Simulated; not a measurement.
Run this with the program through its Python package and show what comes out.

The script, `convert_mn2sb.py`:
```python
'''Chain to YAML and back, for Mn2Sb.'''

from pathlib import Path

import dft as az
from ase import Atoms


def main() -> None:
    atoms = Atoms(
        ['Mn', 'Mn', 'Mn', 'Mn', 'Sb', 'Sb'],
        scaled_positions=[
            [0.0, 0.0, 0.0],
            [0.5, 0.5, 0.0],
            [0.5, 0.0, 0.2897],
            [0.0, 0.5, 0.7103],
            [0.5, 0.0, 0.7207],
            [0.0, 0.5, 0.2793],
        ],
        cell=[
            [4.078, 0.0, 0.0],
            [0.0, 4.078, 0.0],
            [0.0, 0.0, 6.557],
        ],
        pbc=True,
    )
    atoms.set_initial_magnetic_moments([4, 4, 4, 4, 0.0, 0.0])
    cell = az.Crystal.from_ase(atoms)

    setup = (
        cell.calculation()
        .functional(az.Functional.R2SCAN)
        .pseudopotentials('paw')
        .kpoints(density=3.8)
        .occupations('cold')
        .spin('collinear')
    )
    Path('written.yaml').write_text(setup.to_yaml())
    back = az.Calculation.from_yaml('written.yaml')
    print(back.to_python())
    print('same input:', back.to_yaml() == setup.to_yaml())


if __name__ == '__main__':
    main()
```

```console
$ python convert_mn2sb.py
(
    az.Lattice.of(((4.078, 0.0, 0.0), (0.0, 4.078, 0.0), (0.0, 0.0, 6.557)))
    .atom("Mn", (0.0, 0.0, 0.0), moment=4.0)
    .atom("Mn", (0.5, 0.5, 0.0), moment=4.0)
    .atom("Mn", (0.5, 0.0, 0.2897), moment=4.0)
    .atom("Mn", (0.0, 0.5, 0.7102999999999999), moment=4.0)
    .atom("Sb", (0.5, 0.0, 0.7207), moment=0.0)
    .atom("Sb", (0.0, 0.5, 0.2793), moment=0.0)
    .calculation()
    .kpoints(spacing=0.2631578947368421)
    .functional("r2scan")
    .pseudopotentials(kind="paw")
    .spin("collinear")
    .occupations(method="cold")
)

same input: True
```

It writes `written.yaml`:
```yaml
crystal:
  lattice:
    - [4.078, 0.0, 0.0]
    - [0.0, 4.078, 0.0]
    - [0.0, 0.0, 6.557]
  atoms:
    - { symbol: Mn, position: [0.0, 0.0, 0.0], spin: 4.0 }
    - { symbol: Mn, position: [0.5, 0.5, 0.0], spin: 4.0 }
    - { symbol: Mn, position: [0.5, 0.0, 0.2897], spin: 4.0 }
    - { symbol: Mn, position: [0.0, 0.5, 0.7102999999999999], spin: 4.0 }
    - { symbol: Sb, position: [0.5, 0.0, 0.7207], spin: 0.0 }
    - { symbol: Sb, position: [0.0, 0.5, 0.2793], spin: 0.0 }
kpoints:
  mp_grid:
    kspacing: 0.2631578947368421
hamiltonian:
  xc: r2scan
  pseudopotentials:
    kind: paw
magnetization:
  spin_polarized: true
scf:
  occupations:
    method: cold
```

The input is only written out: it wasn't run, and its settings aren't tested.

Time and hardware: the run behind this (6 atoms in its input) needed 0.6 s on one thread of Arm Neoverse N1. The host was shared, and the program was a development build.
